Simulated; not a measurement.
Deforming Fe

```
CELL_PARAMETERS angstrom
2.41537 0.00000 0.00000
1.20126 2.35867 0.00000
0.00726 -0.00016 4.27309
ATOMIC_POSITIONS crystal
Fe 0.86300 0.77052 0.75000
Fe 0.13700 0.22948 0.25000
```

Atoms are numbered in the order listed.

Structure from Materials Project entry mp-1271198 (possibly hypothetical), not relaxed further.

Other magnetic orders may lie lower; this is the state that the run reached.

The calculation used DFT, PBE, PAW with the program's default frozen-core files, scalar-relativistic.

Settings: a Γ-centred 19×17×10 k mesh, Fermi–Dirac smearing of 0.05 eV, cutoff 420 eV, spin-polarised from start moments Fe1 3, Fe2 3 μB.

The unchanged cell is at -2.48 GPa.

In a metal, stresses and small energies carry noise from the k mesh.

x, y and z are the Cartesian axes of the cell as listed; fractional coordinates follow a strain, and an engineering shear is twice the off-diagonal strain component.

Problem. With this change (equal xy, yz and zx engineering shear strains of -3 %), what becomes of the energy and stress and forces and moment?

Solution. Energy change -0.2 meV/atom; stress change (xx, yy, zz, yz, xz, xy) -0.03, -0.39, -0.01, 1.04, -0.96, 0.06 GPa, compression positive; change of the force on Fe1 (-0.106, 0.007, -0.039) eV/Å; moment 5.09 → 5.06 μB.

With equal xy, yz and zx engineering shear strains of -1 %: energy change -0.1 meV/atom; stress change (xx, yy, zz, yz, xz, xy) 0.01, -0.03, 0.01, 0.32, -0.33, 0.01 GPa, compression positive; change of the force on Fe1 (-0.037, 0.001, -0.013) eV/Å; moment 5.09 → 5.09 μB.

Problem. With this change (equal xy, yz and zx engineering shear strains of +2 %), what becomes of the energy and stress and forces and moment?

Solution. Energy change +0.1 meV/atom; stress change (xx, yy, zz, yz, xz, xy) -0.03, -0.18, 0.07, -0.68, 0.62, -0.06 GPa, compression positive; change of the force on Fe1 (0.075, 0.002, 0.019) eV/Å; moment 5.09 → 5.08 μB.

Problem. With this change (equal xy, yz and zx engineering shear strains of -2 %), what becomes of the energy and stress and forces and moment?

Solution. Energy change -0.1 meV/atom; stress change (xx, yy, zz, yz, xz, xy) 0.00, -0.16, 0.00, 0.67, -0.66, 0.03 GPa, compression positive; change of the force on Fe1 (-0.072, 0.003, -0.026) eV/Å; moment 5.09 → 5.08 μB.

Problem. With this change (equal xy, yz and zx engineering shear strains of +1 %), what becomes of the energy and stress and forces and moment?

Solution. Energy change 0.0 meV/atom; stress change (xx, yy, zz, yz, xz, xy) -0.02, -0.05, 0.01, -0.33, 0.33, -0.02 GPa, compression positive; change of the force on Fe1 (0.038, 0.001, 0.011) eV/Å; moment 5.09 → 5.09 μB.

Problem. With this change (equal xy, yz and zx engineering shear strains of +3 %), what becomes of the energy and stress and forces and moment?

Solution. Energy change +0.2 meV/atom; stress change (xx, yy, zz, yz, xz, xy) -0.03, -0.36, 0.20, -1.07, 0.89, -0.14 GPa, compression positive; change of the force on Fe1 (0.112, 0.006, 0.021) eV/Å; moment 5.09 → 5.07 μB.

Timing: 7 timed runs behind this (inputs of 2 atoms) took 83 s to 2.5 min of wall time each (median 1.8 min), on one thread of various Arm Neoverse and Intel Xeon processors. Launch command: `dft run input.yaml --threads 1 --pin off --max-ram 3072MiB --backend cpu --events-out ev --progress --plain --runs-dir out`. The hosts were shared, so the times are rough. The program was a development build.
